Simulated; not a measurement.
# FeNi (Tetrataenite): properties at the relaxed cell

An exercise on one series of results from a longer session: the logs are not shown, and one member is left open.

Method: DFT PBE, scalar-relativistic, plane waves, PAW.

1 further run of the same task is left out (set aside as unsound or not needed).

### The structure to begin with

It takes space group P4/mmm (No. 123, tetragonal). Conventional cell: a = 2.514 Å, b = 2.514 Å, c = 3.580 Å, α = 90.00°, β = 90.00°, γ = 90.00°. Fe (site symmetry 4/mmm) is surrounded by 4 Fe at 2.51 Å and 8 Ni at 2.52 Å. Around Ni (site symmetry 4/mmm) lie 4 Ni at 2.51 Å and 8 Fe at 2.52 Å.

As a file:

```
Fe Ni
1.0
     2.51416    0.00000    0.00000
     0.00000    2.51416    0.00000
     0.00000    0.00000    3.57956
Fe Ni
1 1
Cartesian
  0.0000 0.0000 0.0000
  1.2571 1.2571 1.7898
```

This cell was relaxed beforehand with the same method: volume 11.31 Å³/atom, gap on the mesh none (metal), site moments up to 2.7 μB.

Set-up of the first run:

The input, input.yaml:

```yaml
crystal:
  lattice:
    - [2.4887597737, 0.0, 0.0]
    - [0.0, 2.4887597737, 0.0]
    - [0.0, 0.0, 3.5434015479]
  atoms:
    - { symbol: Fe, position: [0.0, 0.0, 0.0], spin: 2.93 }
    - { symbol: Ni, position: [0.5, 0.5, 0.5], spin: 0.75 }
basis:
  ecutwfc: 420
kpoints:
  mp_grid: { grid: [16, 16, 12] }
hamiltonian:
  xc: pbe
scf:
  occupations: { method: gaussian, width: 0.1 }
output:
  forces: true
  stress: true
  eigenvalues: true
  populations: true
  write_density: true
  write_potential: true
  elf: true
  volumetric_format: npy
magnetization:
  spin_polarized: true
relax:
  adjacent_minimum: "off"
  f_tol: 0.01
  max_steps: 30
  cell: { stress_tol: 0.1, fix: [volume] }
```

Run with:

```
dft run input.yaml --threads 1 --pin off --max-ram 2560MiB --backend cpu --events-out ev --progress --plain --runs-dir out
```

Steps of the session up to this table: Volume × 0.97; The cell scaled to 1.03 of its volume; The cell scaled to 0.94 of its volume; Point at V/V0 = 1.06; The cell scaled to 0.91 of its volume; The cell scaled to 1.10 of its volume; Volume × 0.88.

One of the session's tables, all rows but one given; the rest of the session is left out.

It belongs to the step «Energy against volume». 

| volume (Å³/atom) | energy above the lowest point (meV/atom) | pressure (GPa) | largest moment (μB) |
| --- | --- | --- | --- |
| 9.956 | 117.5 | 31.33 | 2.36 |
| 10.295 | 62.4 | 21.22 | 2.43 |
| 10.634 | 26.7 | 12.97 | 2.52 |
| 10.974 | 6.5 | 6.14 | 2.61 |
| 11.313 | 0.0 | 0.02 | 2.66 |
| 11.653 | 5.7 | -5.18 | 2.71 |
| 11.992 | ? | ? | ? |
| 12.444 | 55.3 | -14.19 | 2.81 |

Estimate the missing values for volume (Å³/atom) = 11.992.

Worked estimate for «energy above the lowest point (meV/atom)». A straight line through the neighbours (11.653, 5.7) and (12.444, 55.3) gives 5.7 + (55.3 − 5.7) × (11.992 − 11.653) / (12.444 − 11.653) = 27.0; a parabola fitted to 3 rows on both sides gives 20.7.

The run gave: energy above the lowest point (meV/atom): 21.4; pressure (GPa): -9.50; largest moment (μB): 2.75. In «energy above the lowest point (meV/atom)» the line misses by +5.6 and the parabola by -0.7.

Wall times with 2 atoms in the input, where recorded: PBE cell relaxation, 74 s on one thread of Intel Xeon 6975P-C (Granite Rapids); PBE fixed-volume relaxation (7 runs), 2.2 to 3 min each on one thread of Arm Neoverse N1. The times give a sense of scale, and aren't a controlled comparison. The hosts were shared, and the program was a development build.
